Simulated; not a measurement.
# AlIr: convergence with scf exx energy threshold

Crystal: AlIr.

```
CELL_PARAMETERS angstrom
2.99455 0.00000 0.00000
0.00000 2.99455 0.00000
0.00000 0.00000 2.99455
ATOMIC_POSITIONS crystal
Ir 0.50000 0.50000 0.50000
Al 0.00000 0.00000 0.00000
```

The cell comes from a database or a generator and needn't be the stable form of this composition.

```yaml
Program: an electronic-structure code
Task: convergence study
Functional: HSE06
Potentials_or_basis: JTH PAW
Cutoff: "720 eV (not typed: the program's choice for these potentials)"
k_mesh: 5 × 5 × 5
Occupations: fermi-dirac, width 0.05 eV
Spin: no spin polarisation
```

These are the settings of the first run; the series varies scf exx energy threshold, with any setting tied to it.

Hardware: 2 threads of Arm Neoverse V2, with other jobs on the host.

```tsv
scf exx energy threshold	energy less the tightest run, at zero smearing (meV/atom)	SCF cycles	CPU time (s)	peak memory (GiB)
0.01	0.00	11	16	0.74
0.001	0.00	11	16	0.74
0.0001	0.00	11	16	0.74
1e-05	0.00	11	16	0.74
1e-06	0.00	12	16	0.74
1e-07	0.00	13	16	0.74
```

Against the tightest run, the energy stays within 1 meV/atom from 0.01 on. The tightest run that finished is the yardstick and may itself not be fully converged.
